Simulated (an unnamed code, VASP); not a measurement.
KI in VASP and in the unnamed code

The input INCAR:

```
SYSTEM = KI
  ALGO = Fast
  EDIFF = 1E-6
  EDIFFG = -0.01
  ENCUT = 600
  GGA = RP
  IBRION = 2
  ISIF = 3
  ISMEAR = -1
  IVDW = 12
  LASPH = .True.
  LCHARG = .False.
  LREAL = .False.
  LWAVE = .False.
  NELM = 60
  NSW = 40
  PREC = Accurate
  SIGMA = 0.05
```

File KPOINTS:

```
k-points
0
Gamma
  7 7 7
  0 0 0
```

File POSCAR:

```
KI
1.0
    0.0000000000      3.5327750000      3.5327750000
    3.5327750000      0.0000000000      3.5327750000
    3.5327750000      3.5327750000      0.0000000000
I K
1 1
Direct
    0.5000000000      0.5000000000      0.5000000000
    0.0000000000      0.0000000000      0.0000000000
```

Contents of input.yaml:

```yaml
crystal:
  lattice:
    - [0.0, 3.532775, 3.532775]
    - [3.532775, 0.0, 3.532775]
    - [3.532775, 3.532775, 0.0]
  atoms:
    - { symbol: I, position: [0.5, 0.5, 0.5] }
    - { symbol: K, position: [0.0, 0.0, 0.0] }
hamiltonian:
  xc: rpbe
  pseudopotentials: { kind: paw }
  dispersion: d3bj
kpoints:
  mp_grid: { grid: [7, 7, 7] }
scf:
  occupations: { method: fermi_dirac, width: 0.05 }
output:
  forces: true
  stress: true
  eigenvalues: true
relax:
  f_tol: 0.01
  max_steps: 40
  cell: { stress_tol: 0.05 }
```

Alike in both runs: task relaxation of cell and atoms; functional RPBE; dispersion D3(BJ); k mesh 7 × 7 × 7; occupations fermi-dirac, width 0.05 eV; no spin polarisation.

|  | VASP | unnamed code |
| --- | --- | --- |
| version | VASP 6.6.1 | unnamed code |
| potentials or method | VASP PAW PBE potentials, release 64 (I, K_sv) | unnamed-code PAW |
| plane-wave cutoff (eV) | 600 | 420 |
| valence electrons in the cell | 16 | 26 |

```tsv
	VASP	unnamed code	unnamed code less VASP
gap on the k mesh at the Fermi level, each at its own relaxed structure (eV)	4.36	4.35	-0.008
relaxed volume (Å³/atom)	31.71	31.54	-0.166
relaxed cell length with the largest relative difference (Å)	4.476	4.468	-0.0078
energy change over the relaxation (meV/atom)	-240	-246	-5.9
```

The two sets of potentials don't hold the same shells in valence.

Caveats: the volume moved by over 15 %; spin-orbit coupling is left out, which moves the levels of the heavy elements; the PAW data sets were made with another functional, which shifts forces and pressure a little (VASP); an odd mesh through Γ misses points on the zone boundary, where band edges often lie (VASP); odd divisions of the mesh miss points on the zone boundary, where band edges often lie, so the gap on the mesh can be too wide (unnamed code); the plane-wave basis is chosen anew once the cell has moved, so the energies of steps on either side of that aren't comparable (unnamed code); the PAW data sets come from PBE, with cores solved anew for the run's functional, which leaves a small shift of forces and pressure (unnamed code). Expect the measured gap to be larger: semilocal functionals such as RPBE lack the derivative discontinuity.

Run times:

|  | VASP | unnamed code |
| --- | --- | --- |
| wall time | not given | 6.9 s |
| run on | 1 core | 2 threads |
| processor | Intel Xeon Platinum 8488C (Sapphire Rapids) | Arm Neoverse V1 |
| launch command | `mpirun -np 1 vasp_std > vasp.out` | `dft run input.yaml --threads 2 --pin off --max-ram 5632MiB --backend cpu --events-out ev --progress --plain --runs-dir out` |

Each time is that of a single run on a host shared with other jobs, which can slow it. The unnamed code's time covers its whole relaxation, of 6 steps. The unnamed code was a development build. These times show the scale of the cost.
